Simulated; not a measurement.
A (101) slab of NbRu (P4/mmm (No. 123)), 5 planes, outer planes NbRu (top) and NbRu (bottom), with 10 atoms (Nb5Ru5) in a surface cell of A = 14.029 Å², as cut from the bulk:

```yaml
crystal:
  lattice:
    - [3.05912, 0.00000, 0.00000]
    - [0.00000, 4.58607, 0.00000]
    - [0.00000, 0.00000, 24.11638]
  atoms:
    - { symbol: Nb, position: [0.00000, 0.44495, 0.31099] }
    - { symbol: Ru, position: [0.50000, 0.94495, 0.31099] }
    - { symbol: Nb, position: [0.00000, 0.88990, 0.40550] }
    - { symbol: Ru, position: [0.50000, 0.38990, 0.40550] }
    - { symbol: Nb, position: [0.00000, 0.33485, 0.50000] }
    - { symbol: Ru, position: [0.50000, 0.83485, 0.50000] }
    - { symbol: Nb, position: [0.00000, 0.77980, 0.59450] }
    - { symbol: Ru, position: [0.50000, 0.27980, 0.59450] }
    - { symbol: Nb, position: [0.00000, 0.22475, 0.68901] }
    - { symbol: Ru, position: [0.50000, 0.72475, 0.68901] }
```

Theory: DFT PBE, scalar-relativistic, plane waves, PAW. Plane waves to 420 eV, a k mesh through Γ of 11×8×1 on the computed 10-atom cell and Gaussian smearing (0.10 eV); no spin polarisation.

Against the same 10 atoms in the bulk, the slab as cut lies 3.889 eV higher and the relaxed slab 3.287 eV higher.

(1) Work out the surface energy before and after relaxation.

(2) What is the ideal work of this cut, per area?

Answers

(1) The slab has two faces, so γ = (E_slab − N·E_bulk)/(2A), the mean of both. As cut: 3.889/(2 × 14.029) = 0.1386 eV/Å², and 1 eV/Å² = 16.02 J/m², so γ = 2.22 J/m². Relaxed: 3.287/(2 × 14.029) = 0.1172 eV/Å² = 1.88 J/m². Relaxation recovers 15 % of the cost of cutting.

(2) Griffith's ideal work is 2γ: 4.44 J/m² if the new faces stay rigid, 3.75 J/m² if they relax. One thickness was run, 5 planes, so γ can still shift with it.

Wall times, where recorded: PBE cell relaxation (2 atoms), 5.2 s on one thread of AMD EPYC 9R45 (Zen 5); PBE single point (2 runs, 2 to 10 atoms), 4.8 to 41 s each on one thread (processor not recorded); PBE relaxation (10 atoms), 7.5 min on one thread (processor not recorded). Each time covers all that its run computed. Some hosts were shared with other jobs. The program was a development build.
